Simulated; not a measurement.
## SnPbSe2: relaxation of cell and atoms with r2SCAN+D3(BJ)-ATM

The system is SnPbSe2.

```
Pb Sn Se
1.0
     2.15731    1.24552    7.04472
    -2.15731    1.24552    7.04472
     0.00000   -2.49105    7.04472
Pb Sn Se
1 1 2
Direct
  0.00000 0.00000 0.00000
  0.50000 0.50000 0.50000
  0.24744 0.24744 0.24744
  0.75256 0.75256 0.75256
```

The cell comes from a database or a generator and needn't be the stable form of this composition.

| Item | Value |
| --- | --- |
| Program | unnamed code |
| Task | relaxation of cell and atoms |
| Functional | r2SCAN |
| Dispersion | D3(BJ)-ATM |
| Potentials or basis | built-in PAW |
| Cutoff | 500 eV (not typed: the program's choice for these potentials) |
| k mesh | 7 × 7 × 7 |
| Occupations | fermi-dirac, width 0.05 eV |
| Spin | no spin polarisation |

- Relaxed volume: 27.96 Å³/atom
- Relaxed cell: a = 7.438 Å, b = 7.438 Å, c = 7.438 Å, α = 33.53°, β = 33.53°, γ = 33.53°
- Space group after relaxing (to 0.05 Å): R-3m (No. 166)
- Energy gained by relaxing: 1.1 meV/atom
- Ionic steps: 4
- Pressure after relaxing: 0.0 GPa
- Band gap on the k mesh: 0.06 eV, direct

Step by step:
| step | energy change (eV) | largest force (eV/Å) | volume (Å³) |
| --- | --- | --- | --- |
| 1 | 0.0000 | 0.0132 | 113.57 |
| 2 | -0.0033 | 0.0007 | 110.85 |
| 3 | -0.0046 | 0.0007 | 111.83 |
| 4 | -0.0046 | 0.0006 | 111.83 |

Final structure:
```
Pb Sn Se
1.0
     2.14551    1.23871    7.01308
    -2.14551    1.23871    7.01308
     0.00000   -2.47742    7.01308
Pb Sn Se
1 1 2
Direct
  0.00000 0.00000 0.00000
  0.50000 0.50000 0.50000
  0.24727 0.24727 0.24727
  0.75273 0.75273 0.75273
```

Levels at points of the mesh, in eV from the valence-band top:
```csv
k point,band 28,band 29,band 30,band 31,band 32,band 33
"(0.00, 0.00, 0.00)",-2.23,-2.23,0.00,0.06,1.30,1.30
```

It took 60 s on 2 threads of Arm Neoverse V2, on a shared host, peak memory 0.78 GiB.

Caveat: odd divisions of the mesh miss points on the zone boundary, where band edges often lie, so the gap on the mesh can be too wide; the plane-wave basis is chosen anew once the cell has moved, so the energies of steps on either side of that aren't comparable; spin-orbit coupling is left out, which as a rule narrows the gap of such compounds by several tenths of an eV; the PAW data sets come from PBE, with cores solved anew for the run's functional, which leaves a small shift of forces and pressure. A k mesh can miss the band edges.
